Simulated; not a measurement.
**Notes on Cs₂ZrCl₆**

```
Zr Cs Cl
1.0
     0.00000    5.17706    5.17706
     5.17706    0.00000    5.17706
     5.17706    5.17706    0.00000
Zr Cs Cl
1 2 6
Cartesian
  0.0000 0.0000 0.0000
  2.5885 2.5885 2.5885
  7.7656 7.7656 7.7656
  2.4332 5.1771 5.1771
  5.1771 2.4332 5.1771
  7.9209 5.1771 5.1771
  5.1771 7.9209 5.1771
  5.1771 5.1771 2.4332
  5.1771 5.1771 7.9209
```

Method: PBE, no spin polarisation; PAW, plane waves to 420 eV, 5×5×5 Γ-centred mesh, fermi-dirac occupations (width 0.1 eV), atoms fixed.

Which orbitals make up the band edges?

Within 0.7 eV of the edges, the states project mainly on Cl p (99 %) below the gap and on Zr d (75 %) and Cl p (19 %) above it.

Is it stable against the elements?

-2.04 eV an atom against the elements' usual phases (free molecules for gases, crystals otherwise, with no correction for O₂ or N₂), so it is bound against them; other compounds may still compete. Relaxing would lower it.

Where is the largest force?

The largest is on Cl9 (and as large on other atoms): 0.61 eV/Å, components (0.00, 0.00, -0.61). It makes 180° with the line to a nearest neighbour, Zr1 at 2.43 Å, pointing away from it.

Describe some of the short contacts.

Zr–Cl at 2.43 Å: least valence density 0.52 e/Å³ and ELF 0.26 there. Cs–Cl at 3.66 Å: least valence density 0.05 e/Å³ and ELF 0.03 there, a closed-shell (ionic or weak) contact. Both are smooth PAW fields, read partly inside the augmentation spheres.

Metal or insulator? Give the gap.

The gap is 3.80 eV, indirect (the least direct gap found is 3.82 eV).

How is the charge shared?

Bader charges in e: Cs +0.87, Zr +2.34, Cl -0.68. In the mean Zr gives up most and Cl takes most.

What does the stress say?

The pressure is 2.9 GPa (compression positive), so with the atoms held at these fractions the cell would first expand.

Origin: a database entry at a rescaled volume.

The run behind this (9 atoms in its input) took 53 s of wall time on one thread (processor not recorded). The program was a development build.
